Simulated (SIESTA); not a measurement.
In2Pt (Damiaoite) under changes of volume

One of the cells (21.479 Å³/atom); the others are scaled copies at fixed shape and fractional positions:

```
Pt In
1.0
     0.00000    3.18200    3.18200
     3.18200    0.00000    3.18200
     3.18200    3.18200    0.00000
Pt In
1 2
Direct
  0.00000 0.00000 0.00000
  0.75000 0.75000 0.75000
  0.25000 0.25000 0.25000
```

| Quantity | Value |
| --- | --- |
| Program | SIESTA 5.4.2 |
| Functional | PBEsol |
| Potentials or basis | PseudoDojo 0.4 standard (PBEsol files) |
| Basis | DZP (energy shift 0.003 Ry; two zetas on semicore shells) |
| Grid cutoff | 800 Ry |
| Energy shift | 0.003 Ry |
| k mesh | 7 × 7 × 7 |
| Occupations | fermi-dirac, width 0.05 eV |
| Spin | no spin polarisation |

```csv
volume (Å³/atom),energy over the lowest point (meV/atom),pressure (GPa)
20.190,?,?
20.620,24.50,7.0
21.049,9.36,4.2
21.479,1.49,1.7
21.908,0.00,-0.6
22.338,4.13,-2.5
22.767,13.17,-4.2
```

Question: What does the run at 20.190 Å³/atom give?

Answer: Energy over the lowest point 47.63 meV/atom; pressure 10.2 GPa.

Worked out: A Birch-Murnaghan fit of order 3 (a polynomial in V^(-2/3)) to the other rows has its minimum at 21.80 Å³/atom with B0 = V·E''(V) = 110 GPa and B' = 5.6. It gives 47.96 meV/atom at 20.190 Å³/atom, against the run's 47.63, and -dE/dV = 10.4 GPa, against 10.2.

Energies are extrapolated to zero smearing.

Caveats: short orbitals over semicore shells can move pressures by several GPa; the basis of atomic orbitals isn't converged, which shifts pressures, moduli and gaps.

Run times: 7 timed runs behind this (PBEsol single point; inputs of 3 atoms) took 1.8 to 2.2 min of wall time each (median 1.9 min), on one thread of Intel Xeon 6975P-C (Granite Rapids). Launch command of the longest: `siesta In2Pt.fdf > In2Pt.out 2>&1`. The hosts were shared with other jobs, which can slow a run.
